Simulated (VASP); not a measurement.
## MnPt: band structure with LDA

The system is MnPt.

```xyz
2
Lattice="2.8300 0.0000 0.0000 0.0000 2.8300 0.0000 0.0000 0.0000 3.6600" Properties=species:S:1:pos:R:3 pbc="T T T"
Pt    1.4150    1.4150    1.8300
Mn    0.0000    0.0000    0.0000
```

```json
{"Program": "VASP 6.6.1", "Task": "band structure", "Functional": "LDA", "Potentials or basis": "VASP PAW LDA potentials, release 64 (Pt, Mn_pv)", "Cutoff": "520 eV", "k mesh": "9 × 9 × 7", "Occupations": "fermi-dirac, width 0.05 eV", "Spin": "collinear spin, ferromagnetic start", "Starting moments": "[0.0, 4.0] μB", "Further INCAR settings": "ALGO = Normal; EDIFF = 1e-07"}
```

```json
{"Pressure": "-12.0 GPa", "Band gap along the path": "none (metal or under the smearing width)", "Net moment": "3.93 μB per cell", "Site moments": "Pt +0.31; Mn +3.48 μB", "Valence electrons inside the program's atomic spheres": "Pt 9.35; Mn 11.55"}
```

Stress tensor (GPa, compression positive):
```
-11.43   0.00   0.00
  0.00 -11.43   0.00
  0.00   0.00 -13.24
```

Levels at the corners of the path, in eV from the Fermi level:
Spin up:
| point | band 9 | band 10 | band 11 | band 12 | band 13 | band 14 | band 15 | band 16 | band 17 |
| --- | --- | --- | --- | --- | --- | --- | --- | --- | --- |
| Γ | -2.38 | -1.85 | -1.14 | -0.32 | 0.03 | 0.03 | 2.93 | 10.40 | 10.47 |
| X | -2.76 | -2.68 | -1.87 | -1.79 | -1.42 | 0.49 | 1.37 | 10.87 | 10.97 |
| X | -2.76 | -2.68 | -1.87 | -1.79 | -1.42 | 0.49 | 1.37 | 10.87 | 10.97 |
| M | -0.60 | -0.29 | 0.08 | 0.18 | 0.18 | 1.12 | 1.12 | 6.62 | 9.53 |
| M | -0.60 | -0.29 | 0.08 | 0.18 | 0.18 | 1.12 | 1.12 | 6.62 | 9.53 |
| Γ | -2.38 | -1.85 | -1.14 | -0.32 | 0.03 | 0.03 | 2.93 | 10.40 | 10.47 |
| Γ | -2.38 | -1.85 | -1.14 | -0.32 | 0.03 | 0.03 | 2.93 | 10.40 | 10.47 |
| Z | -2.33 | -2.33 | -1.67 | -1.66 | -1.66 | -1.14 | -1.11 | 15.08 | 15.30 |
| Z | -2.33 | -2.33 | -1.67 | -1.66 | -1.66 | -1.14 | -1.11 | 15.08 | 15.30 |
| R | -2.29 | -0.71 | -0.63 | -0.47 | -0.35 | -0.17 | -0.08 | 4.38 | 6.84 |
| R | -2.29 | -0.71 | -0.63 | -0.47 | -0.35 | -0.17 | -0.08 | 4.38 | 6.84 |
| A | -3.00 | -1.69 | -1.42 | -0.62 | 0.08 | 6.73 | 6.73 | 6.96 | 7.64 |
| A | -3.00 | -1.69 | -1.42 | -0.62 | 0.08 | 6.73 | 6.73 | 6.96 | 7.65 |
| Z | -2.33 | -2.33 | -1.67 | -1.66 | -1.66 | -1.14 | -1.11 | 15.08 | 15.30 |
| X | -2.76 | -2.68 | -1.87 | -1.79 | -1.42 | 0.49 | 1.37 | 10.87 | 10.97 |
| R | -2.29 | -0.71 | -0.63 | -0.47 | -0.35 | -0.17 | -0.08 | 4.38 | 6.84 |
| M | -0.60 | -0.29 | 0.08 | 0.18 | 0.18 | 1.12 | 1.12 | 6.62 | 9.53 |
| A | -3.00 | -1.69 | -1.42 | -0.62 | 0.08 | 6.73 | 6.73 | 6.96 | 7.64 |
Spin down:
```tsv
point	band 7	band 8	band 9	band 10	band 11	band 12	band 13	band 14
Γ	-2.37	-2.37	-1.10	0.15	1.34	2.27	2.39	2.39
X	-3.16	-2.49	-1.59	-0.39	-0.20	1.01	1.51	1.68
X	-3.16	-2.49	-1.59	-0.39	-0.20	1.01	1.51	1.68
M	-4.58	0.36	1.30	1.60	1.60	2.37	2.52	2.52
M	-4.58	0.36	1.30	1.60	1.60	2.37	2.52	2.52
Γ	-2.37	-2.37	-1.10	0.15	1.34	2.27	2.39	2.39
Γ	-2.37	-2.37	-1.10	0.15	1.34	2.27	2.39	2.39
Z	-2.13	-2.10	-2.10	-0.91	-0.59	1.15	1.15	1.16
Z	-2.13	-2.10	-2.10	-0.91	-0.59	1.15	1.15	1.16
R	-2.46	-2.36	-0.15	-0.11	0.49	0.77	2.21	2.34
R	-2.46	-2.36	-0.15	-0.11	0.49	0.77	2.21	2.34
A	-1.52	-1.46	-0.89	-0.89	0.37	1.70	2.70	7.12
A	-1.52	-1.46	-0.89	-0.89	0.37	1.70	2.70	7.12
Z	-2.13	-2.10	-2.10	-0.91	-0.59	1.15	1.15	1.16
X	-3.16	-2.49	-1.59	-0.39	-0.20	1.01	1.51	1.68
R	-2.46	-2.36	-0.15	-0.11	0.49	0.77	2.21	2.34
M	-4.58	0.36	1.30	1.60	1.60	2.37	2.52	2.52
A	-1.52	-1.46	-0.89	-0.89	0.37	1.70	2.70	7.12
```

Run time: 99 s on 1 thread of AMD EPYC 7R43 64-Core Processor (Zen 3), with other jobs on the host, peak memory 0.17 GiB.

Caveat: spin-orbit coupling is left out, which moves the levels of the heavy elements.
